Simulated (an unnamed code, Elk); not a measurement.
**Code against code: LuN (Fm-3m)**

```
CELL_PARAMETERS angstrom
0.00000 2.38300 2.38300
2.38300 0.00000 2.38300
2.38300 2.38300 0.00000
ATOMIC_POSITIONS crystal
Lu 0.00000 0.00000 0.00000
N 0.50000 0.50000 0.50000
```

Cell and positions are as listed in the database, not relaxed. Both programs use PBEsol, scalar-relativistic bands, a 8×8×8 mesh for the density and a 16×16×16 mesh for the levels. Elk 11.2.3 with local patches: APW+lo, RKmax 7.5, extra and conduction local orbitals on the fine mesh. The unnamed code: LAPW with a basis error target of 1 meV/atom.

Problem. How do the interband spectra along x compare, as means of ε₂ over windows of 3 eV (independent particles; Gaussian lines of σ = 0.15 eV in the unnamed code, Lorentzian lines of half width 0.14 eV in Elk)?

Solution. 

```json
{"window (eV)": "3 to 6", "Elk": "5.54", "unnamed code": "5.68", "unnamed code/Elk": "1.02"}
{"window (eV)": "6 to 9", "Elk": "6.14", "unnamed code": "6.28", "unnamed code/Elk": "1.02"}
{"window (eV)": "9 to 12", "Elk": "5.16", "unnamed code": "5.31", "unnamed code/Elk": "1.03"}
{"window (eV)": "12 to 15", "Elk": "1.80", "unnamed code": "1.73", "unnamed code/Elk": "0.96"}
{"window (eV)": "15 to 18", "Elk": "0.98", "unnamed code": "0.96", "unnamed code/Elk": "0.98"}
{"window (eV)": "18 to 21", "Elk": "0.63", "unnamed code": "0.60", "unnamed code/Elk": "0.96"}
{"window (eV)": "21 to 24", "Elk": "0.44", "unnamed code": "0.42", "unnamed code/Elk": "0.96"}
```

Lorentzian tails move some weight between windows, most of all next to a gap or a strong peak.

Keep in mind: coarse k mesh; these sums move with the mesh, by several per cent and more for small sheets; Fermi surface not resolved by the mesh.

Wall-clock times with 2 atoms in the input: PBEsol band structure in the unnamed code, 50 s, on one thread of AMD EPYC 9R45 (Zen 5). The times give a sense of scale. The hosts were shared, so the times are rough. The unnamed code was a development build.
